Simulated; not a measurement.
Al: a scan of SCF settings

System: Al, a measured crystal structure (space group Fm-3m); the cell holds 1 atom. Source: COD entry 9012955, which need not be the ambient phase.

```xyz
1
Lattice="0.0000 2.0203 2.0203 2.0203 0.0000 2.0203 2.0203 2.0203 0.0000" Properties=species:S:1:pos:R:3 pbc="T T T"
Al    0.0000    0.0000    0.0000
```

Site labels below count the atoms in this order, from 1.

Method: DFT, r2SCAN, PAW, plane waves, scalar-relativistic (development build ahead of 0.2.0).

```json
{"Plane-wave cutoff": "500 eV", "k-point mesh": "10×10×10 (Γ-centred)", "Occupations": "Fermi–Dirac smearing, 0.05 eV", "Spin": "off"}
```

The starting density is a sum of atomic densities corrected by a trained network, so it is already close to self-consistency.

Command:
```sh
dft run input.yaml --threads 2 --pin off --max-ram 5120MiB --backend cpu --events-out ev --progress --plain --runs-dir out
```

Machine: 2 threads of Intel(R) Xeon(R) Platinum 8488C (Sapphire Rapids) (shared host).

Each row changes the named settings. The search for lower states is off throughout, and rows that name a mixer don't switch to direct minimisation unless they say so. “A, then B” is a new run with the settings A changed by B. Counts include iterations that the program adds to test a close or to solve more bands, and some failed runs stop two short of their limit.

| settings | iteration limit | outcome | wall time (s) | result against the default run |
| --- | --- | --- | --- | --- |
| default SCF settings | default | converged in 6 iterations | 0.76 | reference |
| linear mixing, β 1.0, Kerker | 80 | converged in 7 iterations | 0.69 | the same free energy |
| Broyden, β 0.1, history 3, no preconditioner | 80 | converged in 7 iterations | 0.82 | the same free energy |
| linear mixing, β 0.05, no preconditioner | 80 | not converged after 80 iterations | 2.8 | slow |
| linear mixing, β 0.05, no preconditioner, then iteration limit raised to 200 | 200 | converged in 103 iterations | 3.9 | the same free energy |
| linear mixing, β 0.05, no preconditioner, then β raised to 0.5 | 80 | converged in 9 iterations | 0.8 | the same free energy |
| linear mixing, β 0.05, no preconditioner, then mixing history raised to 8 | 80 | converged in 7 iterations | 0.75 | the same free energy |
| Anderson, β 0.8, history 4, no preconditioner | 80 | converged in 4 iterations | 0.57 | the same free energy |
| linear mixing, β 0.7, no preconditioner | 80 | converged in 6 iterations | 0.69 | the same free energy |
| mesh with a zero | default | input refused | 0.08 | invalid value for `kpoints.mp_grid.grid`: each dimension must be in 1..=255 |
| Broyden, β 0.3, preconditioner local Kerker | 80 | converged in 8 iterations | 0.92 | the same free energy |
| direct minimisation with cold smearing | default | converged in 5 iterations | 1.1 | free energy shifted by +2.8 meV/atom, zero-width estimate shifted by +0.4 meV/atom, pressure -3.7 GPa against -3.5 |
| 0 bands beyond the filled ones | 80 | input refused | 0.09 | inconsistent input (scf.n_extra_bands, scf.occupations.method): n_bands = 2 leaves no empty band above the 2 bands per channel that the deck's 3 electrons occupy, [...] |
| 0 bands beyond the filled ones, then 12 bands beyond the filled ones | 80 | converged in 6 iterations | 0.75 | the same free energy |

With the default settings (MSR1 mixing, preconditioner none) the run converges, with no gap on the k-mesh. At the default threshold and band count the same state takes 4 iterations at best (“Anderson, β 0.8, history 4, no preconditioner”) and 103 at worst (“linear mixing, β 0.05, no preconditioner, then iteration limit raised to 200”). 3 of 14 runs gave no result.
